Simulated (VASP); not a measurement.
# CaS (Fm-3m) in VASP: a series of runs

The runs below take CaS through single point, relaxation of cell and atoms, with RPBE.

Everything below comes from runs of VASP 6.6.1. Logs are shortened: lines on timing, memory, paths and dates and some standing lists are left out, and cuts for length are marked.

### Step 1. The cell of the first run

The structure is cubic, space group Fm-3m (No. 225). Conventional cell: a = 5.718 Å, b = 5.718 Å, c = 5.718 Å, α = 90.00°, β = 90.00°, γ = 90.00°. Within 3.8 Å of Ca (site symmetry m-3m) lie 6 S at 2.86 Å. S (site symmetry m-3m) has 6 Ca at 2.86 Å within 3.8 Å.

### Step 2. Single point, RPBE

The input, INCAR:

```
SYSTEM = CaS
PREC     = Accurate       ! precision mode
ENCUT    = 500            ! plane-wave cutoff, eV
EDIFF    = 1E-6           ! SCF threshold, eV
ISMEAR   = 0              ! smearing method
SIGMA    = 0.01           ! smearing width, eV
LREAL    = .FALSE.        ! projectors in reciprocal space
LASPH    = .TRUE.         ! aspherical terms in the spheres
NELM     = 120            ! most SCF steps
ALGO     = Normal         ! electronic algorithm
ISIF     = 2              ! what is computed and relaxed
LWAVE    = .FALSE.        ! write WAVECAR
LCHARG   = .FALSE.        ! write CHGCAR
GGA      = RP             ! functional
NBANDS   = 15             ! bands
GGA_COMPAT= .FALSE.
```

The input, KPOINTS:

```
Automatic mesh
0
G
  8 8 8
  0 0 0
```

The input, POSCAR:

```
CaS
1.0
    0.0000000000      2.8589993497      2.8589993497
    2.8589993497      0.0000000000      2.8589993497
    2.8589993497      2.8589993497      0.0000000000
Ca S
1 1
Direct
    0.0000000000      0.0000000000      0.0000000000
    0.5000000000      0.5000000000      0.5000000000
```

Potentials or basis: VASP PAW PBE potentials, release 64 (Ca_sv, S).

On the command line:

```
$ cat potpaw_PBE.64/Ca_sv/POTCAR potpaw_PBE.64/S/POTCAR > POTCAR
$ mpirun -np 1 vasp_std > vasp.out
```

OUTCAR:

```text
SYSTEM = CaS
   PREC = Accurate
   ENCUT = 500
   EDIFF = 1E-6
   ISMEAR = 0
   LREAL = .FALSE.
   LASPH = .TRUE.
   NELM = 120
   ISIF = 2
   GGA = RP

 ion  position               nearest neighbor table
   1  0.000  0.000  0.000-   2 2.86   2 2.86   2 2.86   2 2.86   2 2.86   2 2.86
   2  0.500  0.500  0.500-   1 2.86   1 2.86   1 2.86   1 2.86   1 2.86   1 2.86

  LATTYP: Found a face centered cubic cell.
 ALAT       =     5.7179986994

  Lattice vectors:

 A1 = (   0.0000000000,   2.8589993497,   2.8589993497)
 A2 = (   2.8589993497,   0.0000000000,   2.8589993497)
 A3 = (   2.8589993497,   2.8589993497,   0.0000000000)

Analysis of symmetry for initial positions (statically):
=====================================================================
 Subroutine PRICEL returns:
 Original cell was already a primitive cell.

 Routine SETGRP: Setting up the symmetry group for a
 face centered cubic supercell.

 Subroutine GETGRP returns: Found 48 space group operations
 (whereof 48 operations were pure point group operations)
 out of a pool of 48 trial point group operations.

The static configuration has the point symmetry O_h .

Analysis of symmetry for dynamics (positions and initial velocities):
=====================================================================
 Subroutine PRICEL returns:
 Original cell was already a primitive cell.

 Routine SETGRP: Setting up the symmetry group for a
 face centered cubic supercell.

 Subroutine GETGRP returns: Found 48 space group operations
 (whereof 48 operations were pure point group operations)
 out of a pool of 48 trial point group operations.

The dynamic configuration has the point symmetry O_h .

 Subroutine INISYM returns: Found 48 space group operations
 (whereof 48 operations are pure point group operations),
 and found     1 'primitive' translations

----------------------------------------------------------------------------------------

                                     Primitive cell

  volume of cell :      46.7382

  direct lattice vectors                    reciprocal lattice vectors
     0.000000000  2.858999350  2.858999350    -0.174886364  0.174886364  0.174886364
     2.858999350  0.000000000  2.858999350     0.174886364 -0.174886364  0.174886364
     2.858999350  2.858999350  0.000000000     0.174886364  0.174886364 -0.174886364

  length of vectors
     4.043235655  4.043235655  4.043235655     0.302912067  0.302912067  0.302912067

  position of ions in fractional coordinates (direct lattice)
[... 77 lines left out ...]
   ENCUT  =  500.0 eV  36.75 Ry    6.06 a.u.   7.37  7.37  7.37*2*pi/ulx,y,z
   NELM   =    120;   NELMIN=  2; NELMDL= -5     # of ELM steps
   EDIFF  = 0.1E-05   stopping-criterion for ELM
   LREAL  =      F    real-space projection
[... 7 lines left out ...]
   TEBEG  =    0.0;   TEEND  =   0.0 temperature during run
   PSTRESS=    0.0 pullay stress
   NELECT =      16.0000    total number of electrons
   NUPDOWN=      -1.0000    fix difference up-down
   EMIN   =  10.00;   EMAX   =-10.00  energy-range for DOS
   EFERMI =   0.00;   METHOD = LEGACY
   ISMEAR =     0;   SIGMA  =   0.01  broadening in eV -4-tet -1-fermi 0-gaus
   EFERMI_NEDOS =   21; number of points for ismear=-14 and -15
   IALGO  =     38    algorithm
   IMIX   =      4    mixing-type and parameters
     AMIX     =   0.40;   BMIX     =  1.00
     AMIX_MAG =   1.60;   BMIX_MAG =  1.00
  volume/ion in A,a.u.               =      23.37       157.70
  Fermi-wavevector in a.u.,A,eV,Ry     =   1.145225  2.164161 17.844585  1.311540
  Thomas-Fermi vector in A             =   2.281914
   LORBIT       =      0    0 simple, 1 ext, 2 COOP (PROOUT), +10 PAW based schemes
   GGA     = RP    functional components
   LHFCALC =     F    Hartree Fock is set to
   AEXX    =    0.0000 exact exchange contribution
   IVDW    =     0    specifies the selected vdW correction
   LEPSILON=     F    determine dielectric tensor
   LRPA    =     F    only Hartree local field effects (RPA)
 non-spin polarized calculation
 Gauss-broadening in eV      SIGMA  =   0.01
  energy-cutoff  :      500.00
  volume of cell :       46.74
 maximum number of plane-waves:      1243
 NGX is ok and might be reduce to    30
   NGX = 15   NGY = 15   NGZ = 15

 number of electron      16.0000004 magnetization

 Free energy of the ion-electron system (eV)
  ---------------------------------------------------
  ext. energy  EPLUGINS =         0.00000000
  ---------------------------------------------------
  free energy    TOTEN  =        -9.78024007 eV

  energy without entropy =       -9.78024007  energy(sigma->0) =       -9.78024007

 E-fermi :   2.8456     XC(G=0):  -9.0585

 val. band max:        2.7470271999   @ k =   0.0000   0.0000   0.0000
 cond. band min:       5.2528980217   @ k =   0.5000   0.5000   0.0000
 fundamental gap:      2.5058708218
 Fermi energy:         2.8456259222

 k-point     1 :       0.0000    0.0000    0.0000
  band No.  band energies     occupation
      1     -36.6088      2.00000
      2     -17.5257      2.00000
      3     -17.5257      2.00000
      4     -17.5257      2.00000
      5      -8.5215      2.00000
      6       2.7470      2.00000
      7       2.7470      2.00000
      8       2.7470      2.00000
      9       7.0109      0.00000
     10       7.0141      0.00000
     11       7.0141      0.00000
     12       7.0141      0.00000
     13       7.5547      0.00000
     14       7.5547      0.00000
[... 401 lines left out ...]
      2     -17.6504      2.00000
      3     -17.5712      2.00000
      4     -17.5497      2.00000
      5      -7.7785      2.00000
      6       0.2005      2.00000
      7       1.3000      2.00000
      8       1.6184      2.00000
      9       7.8154      0.00000
     10       8.1287      0.00000
     11       9.2248      0.00000
     12       9.5210      0.00000
     13       9.7940      0.00000
     14      10.7740      0.00000
     15      12.0428      0.00000

 [... further k-points ...]
[... 5 lines left out ...]
  --------------------------------------------------------------------------------------
  -------------------------------------------------------------------------------------
  Total        0.6206854      0.6206854      0.6206854      0.0000000      0.0000000     -0.0000000
  in kB       21.2769777     21.2769777     21.2769777      0.0000000      0.0000000     -0.0000000
  external PRESSURE =      21.2769777 kB  Pullay stress =       0.0000000 kB

 VOLUME and BASIS-vectors are now :
 -----------------------------------------------------------------------------
  energy-cutoff  :      500.00
  volume of cell :       46.74
      direct lattice vectors                 reciprocal lattice vectors
     0.000000000  2.858999350  2.858999350    -0.174886364  0.174886364  0.174886364
     2.858999350  0.000000000  2.858999350     0.174886364 -0.174886364  0.174886364
     2.858999350  2.858999350  0.000000000     0.174886364  0.174886364 -0.174886364

 POSITION                                       TOTAL-FORCE (eV/Angst)
 -----------------------------------------------------------------------------------
      0.00000      0.00000      0.00000         0.000000     -0.000000     -0.000000
      2.85900      2.85900      2.85900        -0.000000      0.000000      0.000000
 -----------------------------------------------------------------------------------
    total drift:                               -0.000000      0.000000      0.000000

  FREE ENERGIE OF THE ION-ELECTRON SYSTEM (eV)
  ---------------------------------------------------
  free  energy   TOTEN  =        -9.7802400735 eV

  energy  without entropy=       -9.7802400735  energy(sigma->0) =       -9.78024007
```

OSZICAR:

```text
N       E                     dE             d eps       ncg     rms          rms(c)
DAV:   1     0.103670100591E+03    0.10367E+03   -0.72773E+03   870   0.960E+02
DAV:   2    -0.524606015139E+01   -0.10892E+03   -0.10332E+03  1087   0.245E+02
DAV:   3    -0.978308504865E+01   -0.45370E+01   -0.45029E+01  1173   0.479E+01
DAV:   4    -0.100041130467E+02   -0.22103E+00   -0.22090E+00  1276   0.925E+00
DAV:   5    -0.100057744421E+02   -0.16614E-02   -0.16614E-02  1152   0.897E-01    0.559E+00
DAV:   6    -0.976059769238E+01    0.24518E+00   -0.39415E-01  1045   0.326E+00    0.390E+00
DAV:   7    -0.976608388958E+01   -0.54862E-02   -0.12801E-01  1121   0.223E+00    0.206E+00
DAV:   8    -0.978008712548E+01   -0.14003E-01   -0.29756E-02   968   0.135E+00    0.396E-01
DAV:   9    -0.977954567868E+01    0.54145E-03   -0.11464E-03  1150   0.331E-01    0.913E-02
DAV:  10    -0.978013480012E+01   -0.58912E-03   -0.64630E-04   989   0.172E-01    0.417E-02
DAV:  11    -0.978023917850E+01   -0.10438E-03   -0.20548E-04  1024   0.107E-01    0.376E-02
DAV:  12    -0.978024082099E+01   -0.16425E-05   -0.11265E-05  1138   0.229E-02    0.372E-03
DAV:  13    -0.978024007347E+01    0.74752E-06   -0.58463E-07   779   0.705E-03
   1 F= -.97802401E+01 E0= -.97802401E+01  d E =-.198740E-46
```

It took 15 s on 1 thread of AMD EPYC 7R13 (Zen 3), shared host; peak memory 0.14 GiB.

What came out:

| Property | Result |
| --- | --- |
| Free energy | -9.7802 eV |
| Pressure | 2.1 GPa |
| Band gap on the k mesh | 2.51 eV (least direct gap 3.29 eV) |

Caveat: the PAW data sets were made with another functional, which shifts forces and pressure a little. A k mesh can miss the band edges.

### Step 3. Relaxation of cell and atoms, RPBE, target pressure 2 GPa, at which the enthalpy is minimised

This run uses another cell than the first one, of 24.23 Å³/atom.

The input, INCAR:

```
SYSTEM = CaS
  PREC = Accurate
  ENCUT = 500
  EDIFF = 1E-7
  ISMEAR = 0
  SIGMA = 0.01
  LREAL = .False.
  LASPH = .True.
  NELM = 120
  ALGO = Normal
  ISIF = 3
  LWAVE = .False.
  LCHARG = .False.
  GGA = RP
  IBRION = 2
  NSW = 80
  EDIFFG = -0.001
  PSTRESS = 20.0
  GGA_COMPAT = .False.
  NELMIN = 4
```

The input, KPOINTS:

```
regular mesh
0
Gamma
  8 8 8
  0 0 0
```

The input, POSCAR:

```
CaS
1.0
    0.0000000000      2.8935591350      2.8935591350
    2.8935591350      0.0000000000      2.8935591350
    2.8935591350      2.8935591350      0.0000000000
Ca S
1 1
Direct
    0.0000000000      0.0000000000      0.0000000000
    0.5000000000      0.5000000000      0.5000000000
```

Potentials or basis: VASP PAW PBE potentials, release 64 (Ca_sv, S).

On the command line:

```
$ cat potpaw_PBE.64/Ca_sv/POTCAR potpaw_PBE.64/S/POTCAR > POTCAR
$ mpirun -np 1 vasp_std > vasp.out
```

Wall time 33 s (1 thread of AMD EPYC 7R13 (Zen 3), shared host); peak memory 0.15 GiB.

The run converged. Its results:

```
Free energy                                                : -9.7823 eV
Relaxed volume                                             : 23.42 Å³/atom
Relaxed cell                                               : a = 4.046 Å, b = 4.046 Å, c = 4.046 Å, α = 60.00°, β = 60.00°, γ = 60.00°
Space group after relaxing (to 0.1 Å)                      : Fm-3m (No. 225)
Energy change on relaxing (the run minimises the enthalpy) : +5.2 meV/atom
Ionic steps                                                : 3
Pressure after relaxing                                    : 2.0 GPa
Band gap on the k mesh                                     : 2.51 eV (least direct gap 3.30 eV)
```

The path:
```csv
step,energy change (eV),largest force (eV/Å),pressure (GPa),volume (Å³)
1,0.0000,0.0000,0.10,48.45
2,0.0155,0.0000,2.49,46.47
3,0.0103,0.0000,2.00,46.84
```

Final structure:
```
Ca S
1.0
     0.00000    2.86103    2.86103
     2.86103    0.00000    2.86103
     2.86103    2.86103    0.00000
Ca S
1 1
Direct
  0.00000 0.00000 0.00000
  0.50000 0.50000 0.50000
```

Levels at points of the mesh, in eV from the valence-band top:
| k point | band 6 | band 7 | band 8 | band 9 | band 10 | band 11 |
| --- | --- | --- | --- | --- | --- | --- |
| (0.00, 0.00, 0.00) | 0.00 | 0.00 | 0.00 | 4.25 | 4.27 | 4.27 |
| (0.50, 0.00, 0.00) | -2.99 | -1.11 | -1.11 | 5.33 | 6.11 | 6.24 |
| (0.50, 0.50, 0.00) | -2.21 | -0.79 | -0.79 | 2.51 | 5.62 | 6.10 |

Caveat: the cell is relaxed towards a set pressure, so the run minimises the enthalpy, not the energy; the PAW data sets were made with another functional, which shifts forces and pressure a little. A k mesh can miss the band edges.
